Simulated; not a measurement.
Debugging a check of PAW against all-electron LAPW of AlP, space group F-43m (Python API).

`paw_lapw.py`
```python
# -*- coding: utf-8 -*-
'''Checking the PAW result for AlP with LAPW.'''

import dft as az
import numpy as np


def count_gap(report):
    # lowest empty less highest filled band, counting bands; zero where they overlap
    return max(report.get('gap_by_band_count_ev') or 0.0, 0.0)

cell = (
    az.Lattice.fcc(5.451)
    .space_group(216)
    .atom('Al', (0.0, 0.0, 0.0))
    .atom('P', (0.25, 0.25, 0.75))
    .primitive()
)

calculation = cell.calculation()
calculation = calculation.functional('pbe')
calculation = calculation.kpoints(4, 4)
calculation = calculation.occupations('fixed')
calculation = calculation.stress()
calculation = calculation.forces()
calculation = calculation.band_table()
variants = {
    'PAW': calculation.pseudopotentials('paw'),
    'LAPW': calculation.pseudopotentials('all_electron', lapw=True),
}
# totals differ by the cores that each treatment holds, so compare what does not depend on them
rows = []
for label, variant in variants.items():
    summary = variant.run().report
    levels = np.array(summary['eigenvalues_ev'][0]) - summary['fermi_energy_ev']
    print(label, 'levels at the first k-point near E_F:', np.round(levels[np.abs(levels) < 5], 3))
    rows.append((label, summary['n_electrons'], np.trace(summary['stress_gpa']) / 3, count_gap(summary)))
for row in rows:
    print('; '.join(f'{name} = {round(v, 4) if isinstance(v, float) else v}' for name, v in zip(['treatment', 'electrons in bands', 'P GPa', 'gap by band count eV'], row)))
```

```console
$ python paw_lapw.py
Traceback (most recent call last):
  File "paw_lapw.py", line 22, in <module>
    calculation = calculation.kpoints(4, 4)
  ...
dft.errors.InputError: .kpoints: what is read by position is the divisions, one whole number for all three axes or three, or the one word "gamma", got (4, 4). The rest is named: spacing=, density=, length=, shift= (mesh steps: half a step is 0.5), center=, and points= for k-points listed one by one  [kpoints.mp_grid.grid]
```
(Library frames cut from the traceback.)

What is wrong, and how is it mended?

The fault: the mesh has two divisions, not one or three. The change:

```diff
--- before
+++ after
@@ -21,3 +21,3 @@
 calculation = calculation.functional('pbe')
-calculation = calculation.kpoints(4, 4)
+calculation = calculation.kpoints(8, 8, 8, center='gamma')
 calculation = calculation.occupations('fixed')
```

The mended script runs so:

```console
$ python paw_lapw.py
DeckWarning: basis.ecutwfc = 420 eV, auto-derived from the records' recommended cutoffs: set by Al (normal level)
PAW levels at the first k-point near E_F: [-0.   -0.    0.    3.35  4.57  4.57  4.57]
LAPW levels at the first k-point near E_F: [-0.    -0.     0.     3.344  4.567  4.567  4.567]
treatment = PAW; electrons in bands = 8.0; P GPa = 2.7424; gap by band count eV = 1.5716
treatment = LAPW; electrons in bands = 24.0; P GPa = 2.6868; gap by band count eV = 1.571
```
(Warnings from the package without file and line.)

Semilocal gaps usually lie well under measured ones. The computed bands are complete only to about 4.6 eV above the Fermi level. Under fixed occupations the level called the Fermi level is the highest filled one on the SCF mesh; off the mesh a filled band can lie a little above it. Of the deposited cell: the entry's cell lengths or inner coordinates differ somewhat from later room-temperature determinations. The starting cell is as deposited in a crystallographic database; the results hold for this polymorph, which needn't be the stable one. Levels are Kohn-Sham eigenvalues on this mesh. Pressure is positive in compression; the treatments may keep other shells as core, so totals and counts of electrons can differ. The whole script took 8.9 s on 1 thread of Arm Neoverse V2 (shared host), peak memory 0.4 GiB.
